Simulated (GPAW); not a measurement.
# PtRh (R-3m) in GPAW: phonons with PBE

Aim: the phonons of PtRh with PBE.

All numbers are computed with GPAW 26.7.0; they aren't measurements. Logs are shortened: lines on timing, memory, paths and dates and some standing lists are left out, and cuts for length are marked. The log counts tension as positive stress, the text compression.

**1. The structure**

The structure is trigonal, space group R-3m (No. 166). Conventional cell: a = 2.741 Å, b = 2.741 Å, c = 13.429 Å, α = 90.00°, β = 90.00°, γ = 120.00°. Pt (site symmetry -3m) has 6 Pt at 2.74 Å and 6 Rh at 2.74 Å as nearest neighbours. Rh (site symmetry -3m) has 6 Rh at 2.74 Å and 6 Pt at 2.74 Å as nearest neighbours.

The cell comes from a database or a generator and needn't be the stable form of this composition.

**2. Phonons, PBE**

Contents of run.py:

```python
import json
import numpy as np
from ase import Atoms
from ase.constraints import FixSymmetry
from ase.io import read, write
from ase.optimize import BFGS
from phonopy import Phonopy
from phonopy.structure.atoms import PhonopyAtoms
from gpaw import GPAW, PW

atoms = read('POSCAR')

calc = GPAW(mode=PW(510),
            xc='PBE',
            kpts={'size': (8, 8, 8), 'gamma': True},
            occupations={'name': 'fermi-dirac', 'width': 0.05},
            nbands=29,
            convergence={'density': 1e-06, 'eigenstates': 1e-09},
            maxiter=150,
            txt='gpaw.txt')
atoms.calc = calc
atoms.set_constraint(FixSymmetry(atoms))
BFGS(atoms, trajectory='relax.traj', logfile='-').run(fmax=0.005, steps=40)
atoms.set_constraint()
energy = atoms.get_potential_energy()
forces = atoms.get_forces()
stress = atoms.get_stress()
calc.write('gs.gpw')
write('result.traj', atoms)
print('Cell:', atoms.cell.cellpar().round(4))
print(atoms.get_scaled_positions().round(5))

def force_constants(scale):
    unit = PhonopyAtoms(symbols=atoms.get_chemical_symbols(), cell=atoms.cell[:] * scale**(1 / 3),
                        scaled_positions=atoms.get_scaled_positions())
    ph = Phonopy(unit, supercell_matrix=np.diag([1, 1, 1]), primitive_matrix=np.eye(3), symprec=1e-4)
    ph.generate_displacements(distance=0.01)
    forces = []
    for i, sc in enumerate(ph.supercells_with_displacements):
        a = Atoms(sc.symbols, cell=sc.cell, scaled_positions=sc.scaled_positions, pbc=True)
        c = GPAW(mode=PW(510),
                 xc='PBE',
                 kpts={'size': (8, 8, 8), 'gamma': True},
                 occupations={'name': 'fermi-dirac', 'width': 0.05},
                 nbands=29,
                 convergence={'density': 1e-06, 'eigenstates': 1e-09},
                 maxiter=150,
                 txt=f'disp-{scale:.3f}-{i:02d}.txt')
        a.calc = c
        f = a.get_forces()
        forces.append(f - f.mean(axis=0))
        print(f'displacement {i}: drift', f.mean(axis=0).round(5), flush=True)
    ph.forces = forces
    ph.produce_force_constants()
    ph.symmetrize_force_constants()
    return ph

qpoints = [[0.0, 0.0, 0.0]]
results = {}
for scale in [1.0]:
    ph = force_constants(scale)
    ph.run_qpoints(qpoints)
    nu = ph.qpoints.frequencies * 33.35641  # THz to cm^-1
    results[f'{scale:.3f}'] = nu.tolist()
    for qp, f in zip(qpoints, nu):
        print(scale, np.round(qp, 4), f.round(2))
json.dump(results, open('phonons.json', 'w'))
```

Contents of POSCAR:

```
PtRh
1.0
    1.3702606570      0.7911203592      4.4762400203
   -1.3702606570      0.7911203592      4.4762400203
    0.0000000000     -1.5822407183      4.4762400203
Pt Rh
1 1
Direct
    0.0000000000      0.0000000000      0.0000000000
    0.5000000000      0.5000000000      0.5000000000
```

Potentials or basis: GPAW PAW data sets (gpaw-data 1.2.1), pw.

Started as:

```bash
> OMP_NUM_THREADS=1 python run.py
```

gpaw.txt:

```text
__  _  _
 | _ |_)|_||  |
 |__||  | ||/\| - 26.7.0

Input parameters:
  mode=PW(ecut=510.0),
  convergence={'density': 1e-06, 'eigenstates': 1e-09},
  kpts=MonkhorstPack(size=(8, 8, 8), gamma=True),
  maxiter=150,
  nbands=29,
  occupations=Occupations(name='fermi-dirac', width=0.05),
  xc=XC(name='PBE')

Diagonalizing LCAO Hamiltonian
Converting LCAO to pw mode

       Rh

       Pt

Atoms  # Å, Bohr magnetons
|   | symbol |         x |         y |        z |    initial magnetic moments |
|---|--------|-----------|-----------|----------|-----------------------------|
| 0 |     Pt |  0.000000 |  0.000000 | 0.000000 | ( 0.0000,  0.0000,  0.0000) |
| 1 |     Rh | -0.000000 | -0.000000 | 6.714360 | ( 0.0000,  0.0000,  0.0000) |

Unit cell  # Å
| periodic |         x |         y |        z |  lengths |    angles |
|----------|-----------|-----------|----------|----------|-----------|
|      yes |  1.370261 |  0.791120 | 4.476240 | 4.747653 | 33.550535 |
|      yes | -1.370261 |  0.791120 | 4.476240 | 4.747653 | 33.550535 |
|      yes |  0.000000 | -1.582241 | 4.476240 | 4.747653 | 33.550535 |

Number of symmetries: 12
Symmetry operations  # r_c * U_cc + t_c -> r_c
|    | kind |            matrix            |
|----|------|------------------------------|
|  0 |  E   |  1, 0, 0,  0, 1, 0,  0, 0, 1 |
|  1 |  σ   |  1, 0, 0,  0, 0, 1,  0, 1, 0 |
|  2 |  σ   |  0, 1, 0,  1, 0, 0,  0, 0, 1 |
|  3 |  C3  |  0, 1, 0,  0, 0, 1,  1, 0, 0 |
|  4 |  C3  |  0, 0, 1,  1, 0, 0,  0, 1, 0 |
|  5 |  σ   |  0, 0, 1,  0, 1, 0,  1, 0, 0 |
|  6 |  C2  |  0, 0,-1,  0,-1, 0, -1, 0, 0 |
|  7 |  S6  |  0, 0,-1, -1, 0, 0,  0,-1, 0 |
|  8 |  S6  |  0,-1, 0,  0, 0,-1, -1, 0, 0 |
|  9 |  C2  |  0,-1, 0, -1, 0, 0,  0, 0,-1 |
| 10 |  C2  | -1, 0, 0,  0, 0,-1,  0,-1, 0 |
| 11 |  i   | -1, 0, 0,  0,-1, 0,  0, 0,-1 |

BZ-sampling:
  Number of BZ points: 512
  Number of IBZ points: 65

  Monkhorst-Pack size: [8, 8, 8]
  Monkhorst-Pack shift: [0.0625, 0.0625, 0.0625]

K-points  # in reciprocal-cell coordinates
|     |                                coordinates |     weight |
|-----|--------------------------------------------|------------|
|   0 | (  0.00000000,   0.00000000,   0.00000000) | 0.00195312 |
|   1 | (  0.12500000,   0.00000000,  -0.12500000) | 0.01171875 |
|   2 | (  0.12500000,   0.00000000,   0.00000000) | 0.01171875 |
|   3 | (  0.12500000,   0.12500000,  -0.12500000) | 0.01171875 |
|   4 | (  0.12500000,   0.12500000,   0.00000000) | 0.01171875 |
|   5 | (  0.12500000,   0.12500000,   0.12500000) | 0.00390625 |
|   6 | (  0.25000000,  -0.12500000,  -0.12500000) | 0.01171875 |
|   7 | (  0.25000000,   0.00000000,  -0.25000000) | 0.01171875 |
|   8 | (  0.25000000,   0.00000000,  -0.12500000) | 0.02343750 |
|   9 | (  0.25000000,   0.00000000,   0.00000000) | 0.01171875 |
| ... |                                            |            |
|  64 | (  0.50000000,   0.50000000,   0.50000000) | 0.00195312 |

Plane wave coefficients: 780
Cutoff: 510.0 eV

Spin-components: 1 (collinear spins)
Bands:           29
Projectors:      12
Spin-degeneracy: 2
Datatype:        complex128

Parallelization:
  kpt:    1
  domain: 1
  band:   1

Density:
  Valence electrons: 31.0
  Components: 1
  Grid points: [25 25 25]
  Charge: 0.0  # |e|

Potential:
  Grid points: [25 25 25]

species:
  Pt:
    name:    Platinum
    Z:       78.0
    valence: 16
    core:    62
    charge:  0.0  # [|e|]
    compensation charges:
      type: gauss
      rc: 0.41  # [Å]
      lmax: 2
    cutoffs:
      filter: 2.26  # [Å]
      core: 2.26  # [Å]
    projectors
    | kind |    occ | energy [eV] | rcut [Å] |
    |------|--------|-------------|----------|
    |   6s |  1.000 |      -5.628 |    1.307 |
    |   5p |  6.000 |     -56.051 |    1.371 |
    |   6p |  0.000 |      -0.845 |    1.371 |
    |   5d |  9.000 |      -6.153 |    1.307 |
    |    s |        |      21.583 |    1.307 |
    |    d |        |      21.058 |    1.307 |

    Using partial waves for Pt as LCAO basis

  Rh:
    name:    Rhodium
    Z:       45.0
    valence: 15
    core:    30
    charge:  0.0  # [|e|]
    compensation charges:
      type: gauss
      rc: 0.38  # [Å]
      lmax: 2
    cutoffs:
      filter: 2.48  # [Å]
      core: 2.35  # [Å]
    projectors
    | kind |    occ | energy [eV] | rcut [Å] |
    |------|--------|-------------|----------|
    |   5s |  1.000 |      -4.297 |    1.270 |
    |   4p |  6.000 |     -50.429 |    1.381 |
    |   5p |  0.000 |      -0.852 |    1.381 |
    |   4d |  8.000 |      -5.942 |    1.244 |
    |    s |        |      22.915 |    1.270 |
    |    d |        |      21.270 |    1.244 |

    Using partial waves for Rh as LCAO basis

Reference energy: -630510.009768  # eV

eigensolver:
  PPCG
  Converge bands: occupied
  niter=2

density mixing:
  MSR1-Mixer
  Pratt-step length: 0.05
  Maximum mixing coefficient: 0.75
  Old densities: 10
  SVD Regularization: 0.005
  Good broyden scale: 1.0
  Trust region scale: 1.0
  Backstep threshold: 4.0
  History deletion threshold: 6.0
  Fourier metric: weight=20.0, sigma=0.015

occupation numbers:
  Fermi-Dirac:
    width: 0.0500  # eV

poisson solver:
  ecut: 4080.0  # eV

xc functional:
  name: PBE with 2 nearest neighbor stencil

convergence criteria:
- Maximum integral of absolute [dens]ity change: 1e-06 electrons / valence electron
- Maximum integral of absolute [eigenst]ate change: 1e-09 eV^2 / valence electron
- Maximum [total energy] change in last 3 cyles: 0.0005 eV / valence electron
maximum number of iterations: 150

SCF iterations
|iter     | |      energy | eigst |  dens |
|---------|-|-------------|-------|-------|
|iter:   1| |  -14.905824 | +0.09 |       |
|iter:   2| |  -14.556415 | -2.68 | -1.13 |
|iter:   3| |  -14.275947 | -2.25 | -1.19 |
|iter:   4| |  -13.706020 | -2.56 | -1.24 |
|iter:   5| |  -13.697530 | -3.81 | -2.13 |
|iter:   6| |  -13.694902c| -3.33 | -2.42 |
|iter:   7| |  -13.695044c| -4.79 | -3.03 |
|iter:   8| |  -13.695052c| -6.01 | -3.54 |
|iter:   9| |  -13.695053c| -6.92 | -4.01 |
|iter:  10| |  -13.695053c| -9.02c| -5.03 |
|iter:  11| |  -13.695053c| -9.33c| -5.72 |
|iter:  12| |  -13.695053c| -9.76c| -6.35c|

Converged in 12 steps
Energy contributions relative to reference atoms: (reference = -630510.009768)

Energy contributions:
  Kinetic:          -7.946301
  Coulomb:           3.722903
  Zero:             -0.600563
  External:          0.000000
  Xc:               -8.854651
  Entropy:          -0.032881
  Spinorbit:         0.000000
  ----------------------------
  Free energy:     -13.711493
  Extrapolated:    -13.695053

dipole moment: (-0.000000, 0.000000, -46.097206)  # |e|*Ang

Fermi level: 11.897
Eigenvalues  # (at kpt = [0.000, 0.000, 0.000])
| band index |      eig [eV] | occ [0-2] |
|------------|---------------|-----------|
|          0 |       -41.204 |     2.000 |
|        ... |               |           |
|          7 |         5.345 |     2.000 |
|          8 |         7.984 |     2.000 |
|          9 |         7.984 |     2.000 |
|         10 |         8.551 |     2.000 |
|         11 |         8.713 |     2.000 |
|         12 |         8.713 |     2.000 |
[... 8 lines left out ...]
|         21 |        32.468 |     0.000 |
|         22 |        32.468 |     0.000 |
|        ... |               |           |
|         28 |        39.886 |     0.000 |

No gap
No difference between direct/indirect transitions

Forces  # eV/Ang
|       x |        y |        z |
|---------|----------|----------|
| 0.00000 | -0.00000 | -0.00000 |  # Pt   0
| 0.00000 |  0.00000 | -0.00000 |  # Rh   1

Stress tensor  # eV/Ang^3
|         x |         y |         z |
|-----------|-----------|-----------|
| -0.039954 |  0.000000 |  0.000000 |
|  0.000000 | -0.039954 |  0.000000 |
|  0.000000 |  0.000000 | -0.039298 |

# Writing to gs.gpw (mode='')
```

It took 4 min on 1 thread of Intel Xeon Platinum 8488C (Sapphire Rapids), shared host; peak memory 0.42 GiB.

Results:

- Free energy: -13.7115 eV
- Pressure after relaxing: 6.4 GPa
- Band gap on the k mesh: none (metal or under the smearing width)
- Highest phonon frequency at Γ: 232 cm⁻¹

Stress tensor (GPa, compression positive):
```
6.40 0.00 0.00
0.00 6.40 0.00
0.00 0.00 6.30
```

Final structure:
```cif
data_structure
_symmetry_space_group_name_H-M 'P 1'
_symmetry_Int_Tables_number 1
_cell_length_a 4.7477
_cell_length_b 4.7477
_cell_length_c 4.7477
_cell_angle_alpha 33.551
_cell_angle_beta 33.551
_cell_angle_gamma 33.551
_cell_volume 29.11
loop_
_atom_site_label
_atom_site_type_symbol
_atom_site_fract_x
_atom_site_fract_y
_atom_site_fract_z
_atom_site_occupancy
Pt1 Pt 0.00000 0.00000 0.00000 1
Rh1 Rh 0.50000 0.50000 0.50000 1
```

Phonon frequencies in cm⁻¹ (negative: imaginary):
| q point | frequencies |
| --- | --- |
| (0.000, 0.000, 0.000) | 0 0 0 122 122 232 |

Caveat: the cell is more than 3 GPa from zero pressure, which shifts response properties; the cutoff is short for stress and forces, so pressures can be off by a GPa or more; the program warned that so skewed a cell can give wrong results.
